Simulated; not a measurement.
EuFe2As2:

```
Eu As Fe
1.0
     0.00000    2.77730    6.02950
     2.74915    0.00000    6.02950
     2.74915    2.77730    0.00000
Eu As Fe
1 2 2
Direct
  0.00000 0.00000 0.00000
  0.63680 0.63680 0.36320
  0.36320 0.36320 0.63680
  0.25000 0.25000 0.25000
  0.75000 0.75000 0.75000
```

Base run:

| Item | Value |
| --- | --- |
| Program | unnamed code |
| Functional | PBE |
| Potentials or basis | built-in PAW |
| Cutoff | 420 eV (not typed: the program's choice for these potentials) |
| k mesh | 7 × 7 × 7 |
| Occupations | fermi-dirac, width 0.05 eV |
| Spin | collinear spin, ferromagnetic start |
| Starting moments | [7.0, 0.0, 0.0, 3.0, 3.0] μB |

Its results: band gap on the k mesh none (metal or under the smearing width); pressure -5.9 GPa; net moment 8.41 μB per cell; site moments Eu +6.77; As -0.05; Fe +0.75 μB; largest force 0.746 eV/Å.

Q: The run is repeated on the same cell with these changes: spin from collinear spin, ferromagnetic start to collinear spin, antiferromagnetic start; moments at the start from [7.0, 0.0, 0.0, 3.0, 3.0] to [7.0, 0.0, 0.0, -3.0, 3.0]. What comes out?

A: Band gap on the k mesh none (metal or under the smearing width); pressure -2.8 GPa; net moment 7.02 μB per cell; site moments Eu +6.77; As -0.02; Fe -1.62, +1.67 μB; largest force 0.587 eV/Å.

Caveats: spin-orbit coupling is left out, which moves the levels of the heavy elements; without U or exact exchange the f levels are misplaced, which can close gaps and shift moments and volumes.

Of two timed runs behind this (PBE single point; inputs of 5 atoms), the shorter needed 1.8 min of wall time and the longer 3.4 min, on 2 threads of Arm Neoverse V1. Launch command: `dft run input.yaml --threads 2 --pin off --max-ram 5632MiB --backend cpu --events-out ev --progress --plain --runs-dir out`. The hosts were shared, so the times are rough. The program was a development build.
